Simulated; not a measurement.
Input of a run:

input.yaml

```yaml
crystal:
  lattice:
    - [5.0690738885, 0.0, 0.0]
    - [-2.5345369442, 4.3899467611, 0.0]
    - [0.0, 0.0, 8.55848854]
  atoms:
    - { symbol: Si, position: [0.3333333333, 0.6666666667, 0.4371258] }
    - { symbol: Si, position: [0.3333333333, 0.6666666667, 0.0628742] }
    - { symbol: Si, position: [0.6666666667, 0.3333333333, 0.5628742] }
    - { symbol: Si, position: [0.6666666667, 0.3333333333, 0.9371258] }
    - { symbol: O, position: [0.421258745, 0.0, 0.0] }
    - { symbol: O, position: [0.3333333333, 0.6666666667, 0.25] }
    - { symbol: O, position: [0.6666666667, 0.3333333333, 0.75] }
    - { symbol: O, position: [0.0, 0.578741255, 0.5] }
    - { symbol: O, position: [0.578741255, 0.578741255, 0.0] }
    - { symbol: O, position: [0.578741255, 0.0, 0.5] }
    - { symbol: O, position: [0.421258745, 0.421258745, 0.5] }
    - { symbol: O, position: [0.0, 0.421258745, 0.0] }
hamiltonian:
  xc: rpbe
  pseudopotentials: { kind: paw }
kpoints:
  mp_grid: { grid: [6, 6, 3] }
scf:
  occupations: { method: fermi_dirac, width: 0.05 }
output:
  forces: true
  stress: true
  eigenvalues: true
  write_density: true
  write_potential: true
  elf: true
  volumetric_format: npy
relax:
  f_tol: 0.01
  max_steps: 40
  cell: { stress_tol: 0.05 }
```

Potentials or basis: built-in PAW.

Run with:

```console
$ dft run input.yaml --threads 4 --pin off --max-ram 11264MiB --backend cpu --events-out ev --progress --plain --runs-dir out
```

Predict the relaxed volume.

16.53 Å³/atom.

Estimate the space group after relaxing (to 0.05 Å).

P6_322 (No. 182).

Step by step:
| step | energy change (eV) | largest force (eV/Å) | volume (Å³) |
| --- | --- | --- | --- |
| 1 | 0.0000 | 0.3803 | 190.45 |
| 2 | -0.1030 | 0.2012 | 194.29 |
| 3 | -0.1340 | 0.0286 | 198.28 |
| 4 | -0.1353 | 0.0188 | 198.03 |
| 5 | -0.1373 | 0.0036 | 197.48 |
| 6 | -0.1607 | 0.0036 | 197.48 |
| 7 | -0.1592 | 0.0010 | 198.32 |
| 8 | -0.1614 | 0.0010 | 198.32 |

Caveat: odd divisions of the mesh miss points on the zone boundary, where band edges often lie, so the gap on the mesh can be too wide; the plane-wave basis is chosen anew once the cell has moved, so the energies of steps on either side of that aren't comparable; the pressure holds a Pulay correction of +0.4 GPa for the finite cutoff; the PAW data sets come from PBE, with cores solved anew for the run's functional, which leaves a small shift of forces and pressure.

The RPBE cell relaxation behind this (12 atoms in its input) took 29 s (wall time) on 4 threads of Arm Neoverse V1, with a peak memory of 0.54 GiB. The host was shared, and the program was a development build.
